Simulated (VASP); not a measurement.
Runs of VASP 6.6.1 on SbI3. Symmetry: R-3, No. 148, trigonal system. The conventional cell has a = 7.480 Å, b = 7.480 Å, c = 20.900 Å, α = 90.00°, β = 90.00°, γ = 120.00°. Around Sb (site symmetry 3) lie 6 I at 3.01 to 3.03 Å. Around I (site symmetry 1) lie 2 Sb at 3.01 to 3.03 Å. 

| task | level | potentials or basis | cell | k mesh | cutoff (eV) | grid for exact exchange (PRECFOCK) | screening parameter | gap on the mesh (eV) | pressure (GPa) | largest force (eV/Å) |
| --- | --- | --- | --- | --- | --- | --- | --- | --- | --- | --- |
| relaxation of cell and atoms | PBEsol | VASP PAW PBE potentials, release 64 (Sb, I) | relaxed | 4 × 4 × 4 | 600 | - | - | 2.02 | 0.0 | 0.01 |
| electric field gradients | HSE06 | VASP PAW PBE potentials, release 64 (Sb, I) | as given | 3 × 3 × 3 | 520 | Fast | 0.2 1/A | 2.67 | 0.3 | 0.10 |
| relaxation of the atoms | PBEsol | VASP PAW PBE potentials, release 64 (Sb, I) | atoms relaxed from: a relaxed cell with its volume scaled by 0.98 | 4 × 4 × 4 | 520 | - | - | 2.03 | 0.0 | 0.01 |
| relaxation of the atoms | PBEsol | VASP PAW PBE potentials, release 64 (Sb, I) | atoms relaxed | 4 × 4 × 4 | 520 | - | - | 2.04 | -0.2 | 0.01 |
| electric field gradients | LDA | VASP PAW LDA potentials, release 64 (Sb, I) | as given | 4 × 4 × 4 | 520 | - | - | (b) | -1.1 | (a) |

Alike in all rows: no spin polarisation; smearing fermi-dirac 0.02 eV.

Q: Estimate the missing entries.

A: (a) 0.05; (b) 2.00.

Caveats: spin-orbit coupling is left out, which moves the levels of the heavy elements; the PAW data sets were made with another functional, which shifts forces and pressure a little (some runs); an odd mesh through Γ misses points on the zone boundary, where band edges often lie (some runs).

A k mesh can miss the band edges, and the runs leave out spin-orbit coupling on I, Sb.

Timing: 5 timed runs behind this (inputs of 8 atoms) took 4 to 64 min of wall time each (median 26 min), on one MPI rank of Intel Xeon Platinum 8488C (Sapphire Rapids). For example: PBEsol relaxation (2 runs), 9.9 to 26 min each; PBEsol cell relaxation, 37 min. Launch command: `mpirun -np 1 vasp_std > vasp.out`. The times give a sense of scale, and aren't a controlled comparison. The hosts were shared with other jobs.
